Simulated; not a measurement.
## What is wrong with this input? (TaO$_{2}$)

The input below was meant for crystalline TaO$_{2}$, with r2SCAN, plane waves and PAW.

```yaml
crystal:
  lattice:
    - [5.007146, 0.0, 0.0]
    - [0.0, 5.007146, 0.0]
    - [0.0, 0.0, 2.876101]
  atoms:
    - { symbol: Ta, position: [0.0, 0.0, 0.5] }
    - { symbol: Ta, position: [0.5, 0.5, 0.0] }
    - { symbol: O, position: [0.714724, 0.285276, 0.5] }
    - { symbol: O, position: [0.285276, 0.714724, 0.5] }
    - { symbol: O, position: [0.214724, 0.214724, 0.0] }
    - { symbol: O, position: [0.785276, 0.785276, 0.0] }
basis:
  ecutwfc: 500
kpoints:
  mp_grid: { grid: [8, 8, 12] }
hamiltonian:
  xc: r2scan
  hubbard: { sites: [{ species: O, l: f, u_eff: 4.0 }] }
scf:
  occupations: { method: gaussian, width: 0.1 }
output:
  forces: true
  stress: true
  eigenvalues: true
```

Command:

```bash
dft run input.yaml --threads 1 --pin off --max-ram 2560MiB --backend cpu --events-out ev --progress --plain --runs-dir out
```

From the log:

```text
Error: inconsistent input (hamiltonian.hubbard.sites[].l, hamiltonian.hubbard.sites[].shell): the file of O doesn't list 4f, and it can't be added: PBE doesn't bind the shell 4f of the free atom, whose level lies at +1.15 eV. Type an atom or ion with it (hamiltonian.pseudopotentials.projection_atoms), take another file or name another shell
```

**Question.** What is the cause?
A. A Hubbard U on a shell that the atom lacks
B. A total moment locked at a wrong value
C. Cartesian positions typed as fractional ones
D. Too few SCF iterations allowed
E. An SCF threshold too tight for the iterations allowed

**Answer.** A. The term needs an orbital to project on. The cure is the entry removed.

Fix:

```diff
 hamiltonian:
-  hubbard: { sites: [{ species: O, l: f, u_eff: 4.0 }] }
```

Result of the mended run: a pressure of -6.82 GPa, a largest force of 0.040 eV/Å, no gap.

The mended run took 43 s on 1 thread of Oxide Virtual Turin-like Processor (Zen 5), on a shared host, peak memory 0.68 GiB.